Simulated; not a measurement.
Calculated with an electronic-structure code: Yb$_{2}$Sn, settings compared

Launch command:

```bash
dft run input.yaml --threads 1 --pin off --max-ram 2560MiB --backend cpu --events-out ev --progress --plain --runs-dir out
```

The input file (plane waves):

```yaml
crystal:
  lattice:
    - [5.37587231, 0.0, 0.0]
    - [-2.68793615, 4.65563954, 0.0]
    - [0.0, 0.0, 7.0694072]
  atoms:
    - { symbol: Yb, position: [0.0, 0.0, 0.0] }
    - { symbol: Yb, position: [0.0, 0.0, 0.5] }
    - { symbol: Yb, position: [0.3333, 0.6667, 0.75] }
    - { symbol: Yb, position: [0.6666, 0.3333, 0.25] }
    - { symbol: Sn, position: [0.3333, 0.6667, 0.25] }
    - { symbol: Sn, position: [0.6666, 0.3333, 0.75] }
  symmetry: { tolerance: 0.0003 }
kpoints:
  mp_grid: { grid: [4, 4, 3], shift: [0, 0, 0] }
magnetization:
  spin_polarized: false
scf:
  occupations: { method: fermi_dirac, width: 0.056 }
hamiltonian:
  pseudopotentials: { kind: paw }
  xc: pbesol
basis:
  ecutwfc: 420
output:
  forces: true
  stress: true
  eigenvalues: true
relax:
  max_steps: 40
  cell: {}
```

Origin of the cell: a database entry, scaled a little.

Output of this run (shortened):

```
Warning: the atoms were moved onto the symmetric positions of the space group found under crystal.symmetry.tolerance 3.0e-4 (fractional; no operation is sought that the atoms, as they stand i […]
Pseudopotentials: kind: paw
Pseudopotential: Yb, paw, valence charge 24, recommended cutoff 420 eV (normal), Yb.paw
Pseudopotential: Sn, paw, valence charge 14, recommended cutoff 420 eV (normal), Sn.paw
Functional definition: PBEsol
  exchange = pbesol_x
  correlation = pbesol_c
Crystal: 6 atoms, lattice volume = 176.934 Å³
Basis set: ecut = 420 eV, 3461 PW (Γ), exchange–correlation on 72×72×96 points (8 copies of the dense FFT grid, shifted against one another)
Bands: 75, of which v1, the nominal top of the filled ones, is band 62 counted from 1 (61 counted from 0)
Symmetry: 24 space group operations
Space group: P63/mmc (ITA 194), of the structure as read, at distance tolerance 1.7e-3 Å
k-points: 8 of 48
[… 5 lines left out …]
Initial density: superposition of atomic densities (neutral atoms: chi_scale 0, normalization atom), corrected by the library's trained network
Functional: x = pbesol(κ = 0.804, μ = 0.123457), c = pbesol(β = 0.046)
SCF iter   1: F=—  HF=-66609.344245 eV  Δρ=3.58e-3  dr2=1.72e-2  defer=2
SCF iter   2: F=—  HF=-66609.336981 eV  Δρ=1.87e-3  dr2=4.83e-3  defer=8
SCF iter   3: F=—  HF=-66609.335631 eV  Δρ=2.52e-4  dr2=1.47e-4  defer=8
SCF iter   4: F=—  HF=-66609.335600 eV  Δρ=1.49e-4  dr2=4.25e-5  defer=8
SCF iter   5: F=—  HF=-66609.335583 eV  Δρ=6.83e-5  dr2=9.74e-6  defer=8
SCF iter   6: F=—  HF=-66609.335582 eV  Δρ=3.89e-5  dr2=2.46e-6  defer=8
SCF iter   7: F=—  HF=-66609.335582 eV  Δρ=1.29e-5  dr2=3.44e-7  defer=8
SCF iter   8: F=-66609.335582 eV  HF=-66609.335582 eV  Δρ=4.76e-6  dr2=7.02e-8
relax step   1: F+E_penalty+E_count = -66609.335581 eV  Δ(F+E_penalty+E_count) = +0.000e0 eV  max|allowed force component| = 2.679e-17 eV/Å  Δτ_max = 0.0000 Å  P = -3.238 GPa  Ω = 176.934 Å³ […]
relax step   2: F+E_penalty+E_count = -66609.519286 eV  Δ(F+E_penalty+E_count) = -1.837e-1 eV  max|allowed force component| = 2.082e-17 eV/Å  Δτ_max = 0.0000 Å  P = +0.164 GPa  Ω = 161.392 Å³ […]
relax step   3: F+E_penalty+E_count = -66609.522934 eV  Δ(F+E_penalty+E_count) = -3.648e-3 eV  max|allowed force component| = 1.272e-17 eV/Å  Δτ_max = 0.0000 Å  P = +0.023 GPa  Ω = 161.449 Å³ […]
relax step   4: F+E_penalty+E_count = -66609.522984 eV  Δ(F+E_penalty+E_count) = -4.945e-5 eV  max|allowed force component| = 1.850e-17 eV/Å  Δτ_max = 0.0000 Å  P = -0.010 GPa  Ω = 161.620 Å³ […]
relax step   5: F+E_penalty+E_count = -66609.519641 eV  Δ(F+E_penalty+E_count) = +3.343e-3 eV  max|allowed force component| = 1.850e-17 eV/Å  Δτ_max = 0.0000 Å  P = -0.030 GPa  Ω = 161.620 Å³  stress off target by 3.75e-2 GPa […]
SCF 5 converged in 7 iterations: F = -66609.519641 eV  dr2 = 5.07e-11
basis re-selected at this cell: Δ(F+E_penalty+E_count) = +3.343e-3 eV, ΔP = -0.020 GPa vs the last step (what re-selecting the basis moved, of the pressure what is left beyond the Pulay corre […]
SCF converged after 7 iterations
Free energy (F): -66609.519641 eV
Harris-Foulkes:  -66609.519641 eV  (|F-HF|=2.91e-11)
Internal energy: -66609.421730 eV  (E = F + TS)
E sigma→0 (E₀):  -66609.470685 eV
Entropy (-TS):   -0.097910 eV (-16.318 meV/atom)
Fermi energy:    13.180351 eV
--- Per-component energies (eV) ---
  E_band       = 164.507914
  E_kinetic    = 1811.849181
  E_local      = -25115.748853  (includes V_loc(G=0)·N_el)
  E_nonlocal   = 2142.726125
  E_hartree    = 11292.917083
  E_xc         = -1413.212647
  E_vxc        = -1013.954674  (∫ρ·V_xc dr)
  E_paw        = -37073.552839  (= ΣΔE_a)
  E_vpaw       = -246.198463  (= ΣTr[D̂ρ^β])
  E_aug_tail   = 0.000009  (compensation charges beyond the density's cutoff)
  E_ewald      = -18259.486244
  E_core_change = 5.086456  (= ΣΔE_core)
  E_smearing   = -0.097910  (= −TS)
  Σ components = -66609.519641   (vs F -66609.519641, Δ=0.00e0)
--- Forces (eV/Å), atoms counted from 1 ---
  atom   1  Yb    -0.000000    -0.000000     0.000000
  atom   2  Yb    -0.000000    -0.000000     0.000000
  atom   3  Yb     0.000000     0.000000     0.000000
  atom   4  Yb    -0.000000    -0.000000     0.000000
  atom   5  Sn     0.000000     0.000000     0.000000
  atom   6  Sn     0.000000    -0.000000     0.000000
  max |Σ_I F_I| component: 6.94e-18 eV/Å
--- Stress (GPa, compression-positive) ---
       -0.026796      -0.000000       0.000000
       -0.000000      -0.026796       0.000000
        0.000000       0.000000      -0.037498
  P = ⅓ Tr σ = -0.0304 GPa (-0.304 kbar)
--- Relaxed structure (4 steps of the walk, 4 accepted, 1 SCFs on fresh bases) ---
  F+E_penalty+E_count = -66609.519641 eV   max|allowed force component| = 1.850e-17 eV/Å   (the final SCF, on the basis selected at the relaxed cell)
  cell:  # Å, volume = 161.6199 Å³
    - [5.275073, -2.832e-9, 0.0]
    - [-2.637536, 4.568347, 0.0]
    - [0.0, 0.0, 6.706674]
  atoms:
    - { symbol: Yb, position: [-1.849e-17, 0.0, 0.0] }
    - { symbol: Yb, position: [-1.849e-17, 0.0, 0.500000] }
    - { symbol: Yb, position: [0.333333, 0.666667, 0.750000] }
    - { symbol: Yb, position: [0.666667, 0.333333, 0.250000] }
    - { symbol: Sn, position: [0.333333, 0.666667, 0.250000] }
    - { symbol: Sn, position: [0.666667, 0.333333, 0.750000] }
```

The same input was run again with these changes:

1. `scf.occupations.method` fermi_dirac → methfessel_paxton; `scf.occupations.width` 0.056 → 0.025
2. `hamiltonian.hubbard` default → { sites: [{ species: Yb, l: f, u_eff: 8.0 }], double_counting: fll }; `scf.mixing.algorithm` default → msr1; `scf.mixing.beta` default → 0.9; `scf.mixing.ndim` default → 4
3. `hamiltonian.hubbard` default → { sites: [{ species: Yb, l: f, u_eff: 5.0 }], double_counting: fll }
4. `scf.eigensolver.kind` default → davidson; `basis.precision` default → f64; `hamiltonian.pseudopotentials` { kind: paw } → { kind: paw, source: jth }

| run | end | SCF iterations | volume (Å³/atom) | max force component (eV/Å) | moment (μB) | ΔE(σ→0) (meV/atom) |
| --- | --- | --- | --- | --- | --- | --- |
| base | converged | 36 | 26.94 | 0.000 | – | 0 |
| 1 | converged | 47 | 26.88 | 0.000 | – | -1.91 |
| 2 | converged | 40 | 28.72 | 0.000 | – | – |
| 3 | converged | 34 | 28.25 | 0.000 | – | – |
| 4 | input refused | 0 | – | – | – | – |

Energies are compared only where functional, datasets, charge and starting cell are the same.

Caveats of the base run: f shells without a U or exact exchange are poorly placed; no spin polarisation, so a magnetic state may lie lower; no spin-orbit coupling, though heavy elements are present; the k mesh is coarse if the cell is a metal; the relaxation held the start's symmetry, so the end may be a saddle point.

Time of the base run: 35 s on 1 thread of Arm Neoverse V2, with other jobs on the host, peak memory 0.47 GiB, from the program's own first density.
